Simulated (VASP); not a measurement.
GaSn3:

```
CELL_PARAMETERS angstrom
-2.27240 2.27240 4.91073
2.27240 -2.27240 4.91073
2.27240 2.27240 -4.91073
ATOMIC_POSITIONS crystal
Sn 0.50000 0.50000 0.00000
Sn 0.25000 0.75000 0.50000
Sn 0.75000 0.25000 0.50000
Ga 0.00000 0.00000 0.00000
```

The cell comes from a database or a generator and needn't be the stable form of this composition.

```yaml
Program: VASP 6.6.1
Task: relaxation of cell and atoms
Functional: PBE
Potentials_or_basis: VASP PAW PBE potentials, release 64 (Sn_d, Ga_d)
Cutoff: 600 eV
k_mesh: 6 × 6 × 6
Occupations: fermi-dirac, width 0.05 eV
Spin: no spin polarisation
```

At the start: pressure 1.6 GPa; volume 25.36 Å³/atom.

Q: How do energy, volume and symmetry change on relaxing?

A: Over 8 steps the energy falls by 9.6 meV/atom and the volume is 26.13 Å³/atom (+3.0 %); space group I4/mmm (No. 139, to 0.05 Å).

Step by step:
```
step  energy change (eV)  largest force (eV/Å)  pressure (GPa)  volume (Å³)
   1              0.0000                0.0000            1.57       101.43
   2             -0.0216                0.0000           -0.22       105.13
   3             -0.0216                0.0000           -0.24       105.23
   4             -0.0285                0.0000           -0.27       105.20
   5             -0.0379                0.0000           -0.24       105.05
   6             -0.0381                0.0000           -0.22       105.03
   7             -0.0382                0.0000            0.20       104.09
   8             -0.0385                0.0000           -0.02       104.51
```

Final structure:
```
CELL_PARAMETERS angstrom
-2.24651 2.24651 5.17711
2.24651 -2.24651 5.17711
2.24651 2.24651 -5.17711
ATOMIC_POSITIONS crystal
Sn 0.50000 0.50000 0.00000
Sn 0.25000 0.75000 0.50000
Sn 0.75000 0.25000 0.50000
Ga 0.00000 0.00000 0.00000
```

Cost: the PBE cell relaxation behind this (4 atoms in its input) took 29 min (wall time) on one MPI rank of Intel Xeon Platinum 8375C (Ice Lake). The command was `mpirun -np 1 vasp_std > vasp.out`. The host was shared with other jobs, which can slow a run.
